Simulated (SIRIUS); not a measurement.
The system is LiO.

```
O Li
1.0
     2.53812    0.00000    0.00000
     0.00000    2.53812    0.00000
     0.00000    0.00000    2.53812
O Li
1 1
Direct
  0.00000 0.00000 0.00000
  0.50000 0.50000 0.50000
```

The cell comes from a database or a generator and needn't be the stable form of this composition.

| Property | Result |
| --- | --- |
| Program | SIRIUS 7.10.0 |
| Task | single point |
| Functional | PBE |
| Potentials or basis | PseudoDojo 0.4.1 PBE standard (scalar relativistic) |
| Cutoff | 1152 eV |
| Density cutoff | 4606 eV |
| k mesh | 10 × 10 × 10 |
| Occupations | fermi-dirac, width 0.05 eV |
| Spin | no spin polarisation |

On this cell: pressure -4.5 GPa; largest force zero by symmetry; band gap on the k mesh none (metal or under the smearing width).

The same run follows on a disturbed copy (atoms moved at random, drawn with an rms of 0.05 Å):

```xyz
2
Lattice="2.5381 0.0000 0.0000 0.0000 2.5381 0.0000 0.0000 0.0000 2.5381" Properties=species:S:1:pos:R:3 pbc="T T T"
O    -0.0139    0.0230   -0.0007
Li    1.2201    1.2522    1.2749
```

**Question.** What does the disturbed cell give?

**Answer.** The energy (extrapolated to zero smearing) moves by +0.8 meV/atom; pressure -4.4 GPa; largest force 0.062 eV/Å; band gap on the k mesh none (metal or under the smearing width).

Forces on the atoms (eV/Å):
```
O   -0.041 -0.046  0.008
Li   0.041  0.046 -0.008
```

Stress tensor (GPa, compression positive):
```
-4.39  0.10 -0.02
 0.10 -4.41 -0.02
-0.02 -0.02 -4.33
```

Caveats: an odd number of electrons without spin polarisation forces a metal; a magnetic or distorted state may lie lower.

Timing: of two timed runs behind this (PBE single point; inputs of 2 atoms), the shorter took 13 s of wall time and the longer 90 s, on one thread of Arm Neoverse V1. The hosts were shared with other jobs.
